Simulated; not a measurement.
# ¹²³Sb NMR of the central transition in Th3Sb4

Cell: a COD entry whose atoms were relaxed with r2SCAN, the cell held.

Space group I-43d (No. 220); a = 9.3720 Å.

| site | Wyckoff | site symmetry | x | y | z |
| --- | --- | --- | --- | --- | --- |
| Th | 12a | -4.. | 0.3750 | 0.0000 | 0.2500 |
| Sb | 16c | .3. | 0.0794 | 0.0794 | 0.0794 |

One atom of each set is listed; the run and its k-mesh use a cell of 14 atoms with edges of 8.12, 8.12, 8.12 Å.

Method: Kohn–Sham DFT, r2SCAN, plane waves and PAW, scalar-relativistic, 500 eV cutoff, Γ-centred 4×4×4 k-points, Fermi–Dirac smearing 0.02 eV.

¹²³Sb has I = 7/2 and Q = -692.0 mb (Pyykkö 2018); at 16.4 T its Larmor frequency is ν₀ = 91.1 MHz (from the bare nuclear moment; shielding lowers the observed one by a per cent or two). Only the quadrupole interaction is simulated: positions count from each site's isotropic chemical shift, and shift anisotropy, dipolar and J coupling are left out.

Question: Simulate the second-order pattern (static powder, Gaussian broadening 20 kHz) of site Sb (6 Th at 3.20–3.28 Å, 3 Sb at 3.53 Å).

Answer: The calculation gives C_Q = 52.7 MHz and η = 0.00, so ν_Q = 3.76 MHz and the centre of gravity lies at -854 ppm (-77.8 kHz).

(offset (kHz), height): (-281.8, 4), (-262.2, 80), (-242.7, 100), (-223.1, 64), (-203.5, 51), (-183.9, 44), (-164.4, 40), (-144.8, 38), (-125.2, 36), (-105.6, 35), (-86.1, 33), (-66.5, 33), (-46.9, 33), (-27.3, 32), (-7.8, 31), (11.8, 26), (31.4, 27), (51.0, 29), (70.5, 31), (90.1, 36), (109.7, 45), (129.3, 71), (148.8, 57), (168.4, 3)

An axis of threefold or higher order runs through Sb, so V_zz lies along it and η is zero.

Without spin–orbit coupling the gradients at and beside Th can be off by some per cent, at some sites by more. With these PAW files V_zz is typically within 2 to 3 % of all-electron values, but misses above 10 % occur on Sb. With a gap of 0.2 eV on this mesh, the gradients can still move by some per cent as the k-mesh gets denser.

The relaxation (3 steps) took 4.4 min of wall time (4.4 min of CPU time) and 1.7 GiB at its peak, on 1 thread of Arm Neoverse V2 (aarch64; 8 cores open to the job, memory cap 3.0 GiB, no GPU), a shared host with a load of 0.4 a core.
